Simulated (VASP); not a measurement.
A run of VASP 6.6.1:

File INCAR:

```
SYSTEM = ZrSnTe
ALGO = Normal
EDIFF = 1E-7
EDIFFG = -0.02
ENCUT = 600
GGA = CA
IBRION = 2
ISIF = 3
ISMEAR = -1
LASPH = .True.
LCHARG = .False.
LDAU = .True.
LDAUJ = 0 0 0
LDAUL = -1 -1 2
LDAUPRINT = 1
LDAUTYPE = 2
LDAUU = 0 0 3
LMAXMIX = 4
LREAL = .False.
LWAVE = .False.
NELM = 80
NSW = 60
PREC = Accurate
SIGMA = 0.05
```

File KPOINTS:

```
k-points
0
Gamma
  5 5 3
  0 0 0
```

POSCAR

```
ZrSnTe
1.0
    4.0970792600      0.0000000000      0.0000000000
    0.0000000000      4.0970792600      0.0000000000
    0.0000000000      0.0000000000      8.7858365800
Te Sn Zr
2 2 2
Direct
    0.0000000000      0.5000000000      0.3805865400
    0.5000000000      0.0000000000      0.6194134600
    0.5000000000      0.5000000000      0.0000000000
    0.0000000000      0.0000000000      0.0000000000
    0.0000000000      0.5000000000      0.7364346300
    0.5000000000      0.0000000000      0.2635653700
```

Potentials or basis: VASP PAW LDA potentials, release 64 (Te, Sn_d, Zr_sv).

Launch:

```console
$ cat potpaw_LDA.64/Te/POTCAR potpaw_LDA.64/Sn_d/POTCAR potpaw_LDA.64/Zr_sv/POTCAR > POTCAR
$ mpirun -np 1 vasp_std > vasp.out
```

Hardware: 1 thread of Intel(R) Xeon(R) Platinum 8488C (Sapphire Rapids), with other jobs on the host.

**Question.** Estimate the wall time of this run.

**Answer.** It took 6.2 min on 1 thread of Intel(R) Xeon(R) Platinum 8488C (Sapphire Rapids), on a shared host, peak memory 0.28 GiB. Counts: scf iterations 63, k points 12, ion steps 7.
